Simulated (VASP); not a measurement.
A run of VASP 6.6.1:

The input INCAR:

```
SYSTEM = TlCl
PREC = Accurate
ENCUT = 520
EDIFF = 1E-7
ISMEAR = 0
SIGMA = 0.05
LREAL = .False.
LASPH = .True.
NELM = 80
ALGO = Fast
ISIF = 2
LWAVE = .False.
LCHARG = .False.
GGA = PE
IVDW = 12
NBANDS = 28
```

File KPOINTS:

```
Automatic mesh
0
Gamma
  6 6 6
  0 0 0
```

File POSCAR:

```
TlCl
1.0
    2.1463665875     -6.1110168906      0.0000000000
    2.1463665875      6.1110168906      0.0000000000
    0.0000000000      0.0000000000      4.7170688900
Tl Cl
2 2
Direct
    0.3868549800      0.6131450200      0.7500000000
    0.6131450200      0.3868549800      0.2500000000
    0.8565043900      0.1434956100      0.2500000000
    0.1434956100      0.8565043900      0.7500000000
```

Potentials or basis: VASP PAW PBE potentials, release 64 (Tl_d, Cl).

The run is started by

```sh
$ cat potpaw_PBE.64/Tl_d/POTCAR potpaw_PBE.64/Cl/POTCAR > POTCAR
$ mpirun -np 1 vasp_std > vasp.out
```

Hardware: 1 thread of AMD EPYC 7R43 64-Core Processor (Zen 3) (shared host).

Question: How long does it take, and how much memory?

Answer: It took 5 min on 1 thread of AMD EPYC 7R43 64-Core Processor (Zen 3), on a shared host, peak memory 0.33 GiB. Counts: scf iterations 16, k points 52.
